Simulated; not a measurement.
The following input was run with an electronic-structure code.

```yaml
crystal:
  lattice:
    - [2.51451388, -5.98638156, 0.0]
    - [2.51451388, 5.98638156, 0.0]
    - [0.0, 0.0, 4.08233944]
  atoms:
    - { symbol: Ba, position: [0.142, 0.858, 0.25] }
    - { symbol: Ba, position: [0.858, 0.142, 0.75] }
    - { symbol: Si, position: [0.442, 0.558, 0.25] }
    - { symbol: Si, position: [0.558, 0.442, 0.75] }
basis:
  ecutwfc: 420
kpoints:
  mp_grid: { grid: [10, 10, 10] }
hamiltonian:
  xc: pbesol
scf:
  occupations: { method: gaussian, width: 0.1 }
output:
  forces: true
  stress: true
  eigenvalues: true
  populations: true
```

Run as
```bash
dft run input.yaml --threads 1 --pin off --max-ram 1331MiB --backend cpu --events-out ev --progress --plain --runs-dir out
```

Level of theory: DFT PBEsol, scalar-relativistic, plane waves, PAW.

From the run's log, abridged (final results; tables in files aren't shown):

```
SCF 1 converged in 6 iterations: F = -12970.193343 eV  dr2 = 8.05e-8
SCF converged after 6 iterations
Free energy (F): -12970.193343 eV
Harris-Foulkes:  -12970.193343 eV  (|F-HF|=4.03e-9)
Internal energy: -12970.186475 eV  (E = F + TS)
E sigma→0 (E₀):  -12970.189909 eV
Entropy (-TS):   -0.006867 eV (-1.717 meV/atom)
Fermi energy:    8.419067 eV
--- Per-component energies (eV) ---
  E_band       = -76.388247
  E_kinetic    = 417.291843
  E_local      = -593.335613  (includes V_loc(G=0)·N_el)
  E_nonlocal   = 168.337714
  E_hartree    = 187.491427
  E_xc         = -443.256844
  E_vxc        = -365.222110  (∫ρ·V_xc dr)
  E_paw        = -11278.434119  (= ΣΔE_a)
  E_vpaw       = -78.444048  (= ΣTr[D̂ρ^β])
  E_aug_tail   = 0.000009  (compensation charges beyond the density's cutoff)
  E_ewald      = -1428.646880
  E_core_change = 0.365988  (= ΣΔE_core)
  E_smearing   = -0.006867  (= −TS)
--- Forces (eV/Å), atoms counted from 1 ---
  atom   1  Ba     0.00000000     0.09658456     0.00000000
  atom   2  Ba     0.00000000    -0.09658456     0.00000000
  atom   3  Si     0.00000000    -0.00341891     0.00000000
  atom   4  Si     0.00000000     0.00341891     0.00000000
--- Stress (GPa, compression-positive) ---
       -1.467574       0.000000       0.000000
        0.000000      -0.802507       0.000000
        0.000000       0.000000      -0.621415
  P = ⅓ Tr σ = -0.9638 GPa (-9.638 kbar)
--- Band table (eV; the first three rows and the last of 186) ---
  k-point 0: bands = ["-19.6043", "-19.4684", "-5.3262", "-4.9178", "-4.7434", "-4.6674", "-4.4577", "-4.3612", "-0.9224", "3.4913", "6.4160", "6.6702", "6.8422", "7.7004", "9.6831", "9.8061", "10.4628", "11.0945"]
  k-point 1: bands = ["-19.5969", "-19.4675", "-5.2999", "-4.9049", "-4.7385", "-4.7258", "-4.4716", "-4.4417", "-0.8224", "3.4887", "6.0800", "6.4116", "6.9674", "8.2201", "9.3179", "9.6526", "10.7452", "10.7734"]
  k-point 2: bands = ["-19.5764", "-19.4659", "-5.2245", "-4.8714", "-4.8698", "-4.7267", "-4.6427", "-4.5147", "-0.5377", "3.3365", "5.4060", "6.4056", "7.2669", "8.4830", "8.9628", "9.1143", "10.3201", "10.4406"]
  k-point 185: bands = ["-19.4917", "-19.4917", "-5.4122", "-5.4122", "-4.7388", "-4.7388", "-4.5599", "-4.5599", "1.2829", "1.2829", "6.0149", "6.0149", "7.1413", "7.1413", "9.1927", "9.1927", "9.8386", "9.8386"]
--- Löwdin populations: 4 sites ---
  site symbol q [e]
     0     Ba      8.4453
     1     Ba      8.4453
     2     Si      5.0404
     3     Si      5.0404
  spilling = 0.036734 (of n_electrons = 28.000000)
```

Self-consistency was reached.

Cost: the PBEsol single point behind this (4 atoms in its input) took 33 s on one thread (processor not recorded). The program was a development build.
